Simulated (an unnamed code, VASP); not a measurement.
## Two plane-wave programs on SnS

File INCAR:

```
  ALGO = Normal
  EDIFF = 1E-7
  ENCUT = 520
  GGA = PE
  ISIF = 2
  ISMEAR = -1
  LASPH = True
  LCHARG = False
  LREAL = False
  LWAVE = False
  NBANDS = 28
  NELM = 80
  PREC = Accurate
  SIGMA = 0.05
```

KPOINTS

```
k-points
0
Gamma
  7 7 7
```

File POSCAR:

```
SnS
1.0
    2.1012926035     -5.8155349779      0.0000000000
    2.1012926035      5.8155349779      0.0000000000
    0.0000000000      0.0000000000      4.2319668298
Sn S
2 2
Direct
    0.1200000000      0.8800000000      0.7500000000
    0.8800000000      0.1200000000      0.2500000000
    0.3490000000      0.6510000000      0.7500000000
    0.6510000000      0.3490000000      0.2500000000
```

Contents of input.yaml:

```yaml
crystal:
  lattice:
    - [2.1012926035, -5.8155349779, 0.0]
    - [2.1012926035, 5.8155349779, 0.0]
    - [0.0, 0.0, 4.2319668298]
  atoms:
    - { symbol: Sn, position: [0.12, 0.88, 0.75] }
    - { symbol: Sn, position: [0.88, 0.12, 0.25] }
    - { symbol: S, position: [0.349, 0.651, 0.75] }
    - { symbol: S, position: [0.651, 0.349, 0.25] }
hamiltonian:
  xc: pbe
  pseudopotentials: { kind: paw }
kpoints:
  mp_grid: { grid: [7, 7, 7] }
scf:
  occupations: { method: fermi_dirac, width: 0.05 }
output:
  forces: true
  stress: true
  eigenvalues: true
  write_density: true
  write_potential: true
  elf: true
  volumetric_format: npy
```

Change from the starting cell: volume scaled by 1.04.

Alike in both runs: task single point; functional PBE; k mesh 7 × 7 × 7; occupations fermi-dirac, width 0.05 eV; no spin polarisation.

|  | VASP | unnamed code |
| --- | --- | --- |
| version | VASP 6.6.1 | unnamed code |
| potentials or method | VASP PAW PBE potentials, release 64 (Sn_d, S) | unnamed-code PAW |
| plane-wave cutoff (eV) | 520 | 420 |
| valence electrons in the cell | 40 | 40 |

```tsv
	VASP	unnamed code	unnamed code less VASP
gap on the k mesh at the Fermi level (eV)	0.96	0.96	+0.001
least direct gap on the mesh (eV)	1.04	1.04	-0.001
pressure (GPa)	-3.2	-3.2	+0.05
largest component of the traceless stress (GPa)	0.73	0.76	+0.024
rms of the force components (eV/Å)	0.262	0.262	0.0000
```

Atom by atom the forces differ by 0.001 eV/Å (rms over components). The functional is the same, so the differences come from potentials, cutoffs and numerics.

Caveats: spin-orbit coupling is left out, which moves the levels of the heavy elements; the cell was measured hot, at 905 K; an odd mesh through Γ misses points on the zone boundary, where band edges often lie (VASP); odd divisions of the mesh miss points on the zone boundary, where band edges often lie, so the gap on the mesh can be too wide (unnamed code).

Run times:

|  | VASP | unnamed code |
| --- | --- | --- |
| wall time | not given | 10 s |
| run on | 1 core | 1 thread |
| processor | Intel Xeon Platinum 8375C (Ice Lake) | Intel Xeon at 2.3 GHz |
| launch command | `mpirun -np 1 vasp_std > vasp.out` | `dft run input.yaml --threads 1 --pin off --max-ram 3584MiB --backend cpu --events-out ev --progress --plain --runs-dir out` |

Each run was timed once on a host shared with other jobs, which can slow it. A time includes anything else that the run computed. The unnamed code was a development build. These times show the scale of the cost.
